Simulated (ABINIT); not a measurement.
Set up this calculation in ABINIT 10.8.3 (patched build), as the native input.

- Task: band structure
- Functional: BP86
- Potentials or basis: JTH PAW PBE v2.0
- Cutoff: 463 eV
- k mesh: 7 × 7 × 7
- Occupations: fermi-dirac, width 0.05 eV
- Spin: no spin polarisation
- Fine-grid cutoff: 925.187 eV
- Exchange and correlation inside the PAW spheres: full angular mesh (pawxcdev 0, this build's default; the released program takes 1)

Crystal: ScGa3.

```
CELL_PARAMETERS angstrom
4.09500 0.00000 0.00000
0.00000 4.09500 0.00000
0.00000 0.00000 4.09500
ATOMIC_POSITIONS crystal
Ga 0.50000 0.50000 0.00000
Ga 0.50000 0.00000 0.50000
Ga 0.00000 0.50000 0.50000
Sc 0.00000 0.00000 0.00000
```

These files were run (other wordings do the same):

run.abi

```
# Datasets: ground state, then fixed potential
ndtset 2

# Pseudopotentials
pp_dirpath "./"
pseudos "Ga.GGA_PBE-JTH.xml, Sc.GGA_PBE-JTH.xml"

# Structure
acell 3*1.0 Angstrom
rprim
     4.0950000000     0.0000000000     0.0000000000
     0.0000000000     4.0950000000     0.0000000000
     0.0000000000     0.0000000000     4.0950000000
ntypat 2
znucl 31 21
natom 4
typat 1 1 1 2
xcart
     3.8692142402     3.8692142402     0.0000000000
     3.8692142402     0.0000000000     3.8692142402
     0.0000000000     3.8692142402     3.8692142402
     0.0000000000     0.0000000000     0.0000000000

# Plane-wave basis
ecut 17.0
pawecutdg 34.0

# Exchange and correlation
ixc -106132

# Bands and occupations
occopt 3
tsmear 0.00183747

# SCF cycle
nstep 100

# Output
iomode 3
prtwf 0
prteig 0
prtebands 0
enunit 1
prtden1 1
prtvha1 1
prtvclmb1 1
prtpot1 1

# Dataset 1
kptopt1 1
ngkpt1 7 7 7
nshiftk1 1
shiftk1 0.0 0.0 0.0
nband1 30
tolvrs1 1.0e-9

# Dataset 2: bands along G-X-M-G-R-X
iscf2 -2
getden2 1
nband2 34
nbdbuf2 2
tolwfr2 1.0e-12
kptopt2 -5
ndivsm2 5
prteig2 1
kptbounds2
     0.0000000000     0.0000000000     0.0000000000
     0.0000000000     0.5000000000     0.0000000000
     0.5000000000     0.5000000000     0.0000000000
     0.0000000000     0.0000000000     0.0000000000
     0.5000000000     0.5000000000     0.5000000000
     0.0000000000     0.5000000000     0.0000000000
```

Potentials or basis: JTH PAW PBE v2.0.

Launch:

```bash
$ abinit run.abi > log 2>&1
```

Results of the run:

| Quantity | Value |
| --- | --- |
| Pressure | 1.8 GPa |
| Band gap on the k mesh | none (metal or under the smearing width) |
| Valence electrons inside the program's atomic spheres | Ga 11.07; Sc 9.25 |

Caveat: the PAW data sets were made with another functional, which shifts forces and pressure a little.

Run time: 86 s on 1 thread of Arm Neoverse V2, on a shared host, peak memory 0.14 GiB.
